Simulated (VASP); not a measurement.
Wanted: the native input for a VASP 6.6.1 run.

| Item | Value |
| --- | --- |
| Task | relaxation of cell and atoms |
| Functional | PBE |
| Potentials or basis | VASP PAW PBE potentials, release 64 (Mo_sv, C) |
| Cutoff | 600 eV |
| k mesh | 8 × 6 × 8 |
| Occupations | methfessel-paxton, width 0.1 eV |
| Spin | no spin polarisation |
| Further INCAR settings | ALGO = Normal; EDIFF = 1e-06; IBRION = 2; EDIFFG = -0.01; NSW = 90; ISIF = 3 |

The structure of Mo2C lies in POSCAR:

```
Mo2C
1.0
    4.7350000000      0.0000000000      0.0000000000
    0.0000000000      6.0250000000      0.0000000000
    0.0000000000      0.0000000000      5.2100000000
Mo C
8 4
Direct
    0.2450000000      0.1250000000      0.0830000000
    0.2550000000      0.3750000000      0.5830000000
    0.7450000000      0.3750000000      0.9170000000
    0.7550000000      0.1250000000      0.4170000000
    0.7550000000      0.8750000000      0.9170000000
    0.7450000000      0.6250000000      0.4170000000
    0.2550000000      0.6250000000      0.0830000000
    0.2450000000      0.8750000000      0.5830000000
    0.0000000000      0.3750000000      0.2500000000
    0.5000000000      0.1250000000      0.7500000000
    0.0000000000      0.6250000000      0.7500000000
    0.5000000000      0.8750000000      0.2500000000
```

These files were run (other wordings do the same):

INCAR

```
PREC     = Accurate       # precision mode
ENCUT    = 600            # plane-wave cutoff, eV
EDIFF    = 1E-6           # SCF threshold, eV
ISMEAR   = 1              # smearing method
SIGMA    = 0.1            # smearing width, eV
LREAL    = F              # projectors in reciprocal space
LASPH    = T              # aspherical terms in the spheres
NELM     = 80             # most SCF steps
ALGO     = Normal         # electronic algorithm
ISIF     = 3              # what is computed and relaxed
LWAVE    = F              # write WAVECAR
LCHARG   = F              # write CHGCAR
GGA      = PE             # functional
IBRION   = 2              # ionic algorithm
NSW      = 90             # ionic steps
EDIFFG   = -0.01          # ionic threshold
KPAR     = 4
```

KPOINTS

```
regular mesh
0
Gamma
  8 6 8
```

Potentials or basis: VASP PAW PBE potentials, release 64 (Mo_sv, C).

Run with:

```bash
$ cat potpaw_PBE.64/Mo_sv/POTCAR potpaw_PBE.64/C/POTCAR > POTCAR
$ mpirun -np 4 vasp_std > vasp.out
```

Results of the run:

- Relaxed volume: 12.52 Å³/atom
- Relaxed cell: a = 4.748 Å, b = 6.060 Å, c = 5.223 Å, α = 90.00°, β = 90.00°, γ = 90.00°
- Space group after relaxing (to 0.05 Å): Pbcn (No. 60)
- Energy gained by relaxing: 6.4 meV/atom
- Ionic steps: 13
- Pressure after relaxing: 0.0 GPa
- Band gap on the k mesh: none (metal or under the smearing width)

Run time: 26 min on 4 MPI ranks on Intel(R) Xeon(R) 6975P-C (Granite Rapids) (shared host), peak memory 0.96 GiB a rank.
